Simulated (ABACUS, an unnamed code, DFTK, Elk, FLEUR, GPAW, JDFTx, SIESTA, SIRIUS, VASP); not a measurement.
NaI: 11 runs at one level of theory

```
I Na
1.0
     0.00000    3.23640    3.23640
     3.23640    0.00000    3.23640
     3.23640    3.23640    0.00000
I Na
1 1
Direct
  0.50000 0.50000 0.50000
  0.00000 0.00000 0.00000
```

Alike in all runs: task equation of state; functional PBEsol; k mesh 7 × 7 × 7; occupations fermi-dirac, width 0.05 eV; no spin polarisation; no spin-orbit coupling.

```tsv
program and potentials	plane-wave cutoff (eV)	notes	equilibrium volume (Å³/atom)	bulk modulus (GPa)
DFTK, PseudoDojo SR PBEsol 0.4.1 standard (PBEsol)	1197	-	32.81	17.3
ABACUS, PseudoDojo NC SR 0.4.1 PBEsol standard, plane waves	1211	-	32.82	17.2
SIRIUS, all-electron FP-LAPW, apw+lo standard	-	-	32.81	17.5
JDFTx, PseudoDojo-SR-PBEsol-0.4.1-standard with smoothed tails	1197	-	32.80	17.2
unnamed code, all-electron LAPW, scalar-relativistic	-	-	32.83	17.0
Elk, all-electron APW+lo, large basis	-	-	32.83	17.0
SIRIUS, PseudoDojo 0.4.1 PBEsol standard (scalar relativistic)	1202	-	32.81	17.4
VASP, PBE PAW files I, Na_pv, 520 eV	520	potentials made for PBE	32.90	17.0
SIESTA, files PseudoDojo sr-pbesol-0.4.1-standard, DZP (energy shift 0.003 Ry; two zetas on semicore shells)	-	atomic basis	33.14	18.2
FLEUR, all-electron, FLAPW	-	-	32.84	17.0
GPAW, PAW data sets generated for this functional	800	-	32.86	17.1
```

The equilibrium volume spans 32.80 (JDFTx, PseudoDojo-SR-PBEsol-0.4.1-standard with smoothed tails) to 33.14 Å³/atom (SIESTA, files PseudoDojo sr-pbesol-0.4.1-standard, DZP (energy shift 0.003 Ry; two zetas on semicore shells)), with all-electron results at 32.81 to 32.84. The bulk modulus spans 17.0 (FLEUR, all-electron, FLAPW) to 18.2 GPa (SIESTA, files PseudoDojo sr-pbesol-0.4.1-standard, DZP (energy shift 0.003 Ry; two zetas on semicore shells)), with all-electron results at 17.0 to 17.5. The bulk modulus of SIESTA, files PseudoDojo sr-pbesol-0.4.1-standard, DZP (energy shift 0.003 Ry; two zetas on semicore shells) lies far from the others; the cause wasn't traced. Rows in atomic bases carry the error of their basis and grid, which can be large.

The functional is the same throughout but for its coding, so the spread measures potentials, basis and numerics; runs on potential files found faulty are left out.

Timing (inputs of 2 atoms): PBEsol equation of state in the unnamed code, 28 s on one thread. The times give a sense of scale. The hosts were shared, so the times are rough. The unnamed code was a development build.
